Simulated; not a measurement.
Computed with an electronic-structure code, DFT PBE, scalar-relativistic, plane waves, PAW. All cells share a 420 eV cutoff and Γ-centred k meshes spaced at most about 0.3 Å⁻¹ (about 0.25 or finer for metals, 2π included). Spin is collinear in cells that carry moments; the others ran without spin or lost their moments.

Each guess is relaxed in cell and atoms at zero pressure, on a coarse mesh first where it starts far from rest and then on a converged one. The steps can't lower the symmetry of the start, but it can rise. Energies are static (0 K, no zero-point motion).

Two unrelaxed guesses for ScRu₂:

A.

Space group Cmmm (No. 65). a = 3.255 Å, b = 4.343 Å, c = 7.380 Å, α = 90.00°, β = 90.00°, γ = 90.00°
```tsv
atom	site	symmetry	x	y	z
Sc	2d	mmm	0.0000	0.0000	0.5000
Ru	4k	mm2	0.0000	0.0000	0.7943
```

B.

Space group P4_2/mnm (No. 136). a = 4.359 Å, b = 4.359 Å, c = 4.741 Å, α = 90.00°, β = 90.00°, γ = 90.00°
```csv
atom,site,symmetry,x,y,z
Sc,2a,m.mm,0.0000,0.0000,0.0000
Ru,4g,m.2m,0.3358,0.6642,0.0000
```

Task: Which guess leads to the lower structure, and by how much?

Result: A ends lower, by 0.57 eV/atom. A: Cmmm at 17.4 Å³/atom → P6/mmm at 16.7 Å³/atom; B: P4_2/mnm at 15.0 Å³/atom → P4_2/mnm at 19.9 Å³/atom. Counting all near atoms (those within 1.25 times the shortest distance at each site; a plus sign parts nearer from farther groups), the end of A has Sc 8, Ru 1+7 and the end of B has Sc 2+4, Ru 2+2. End of A. Conventional cell: a = 2.762 Å, c = 7.573 Å. Sc has 2 Ru at 2.63 Å and 6 Sc at 2.76 Å; Ru is surrounded by 1 Ru at 2.32 Å, 1 Sc at 2.63 Å and 6 Ru at 2.76 Å. End of B. Conventional cell: a = 4.935 Å, c = 4.906 Å. Sc has 2 Ru at 2.30 Å and 4 Ru at 2.72 Å; Ru is surrounded by 1 Sc at 2.30 Å, 1 Ru at 2.37 Å and 2 Sc at 2.72 Å.

Cells without such a test can be saddle points. Shaken at random and relaxed again, the end of A falls into a cell with space group C2/m (No. 12), 0.61 eV/atom lower, so it is a saddle point or a shallow minimum. Neither end is the lowest form computed: that has the hexagonal Laves (C14) type, space group P6_3/mmc (No. 194), is reached from a Materials Project cell and lies 1.04 eV/atom below the better end. Even the lowest of the cells shown lies +0.67 eV/atom against the elements. The magnetic state reached may not be the lowest. Some candidate types were left out of the draw beforehand, so a known form may be missing.
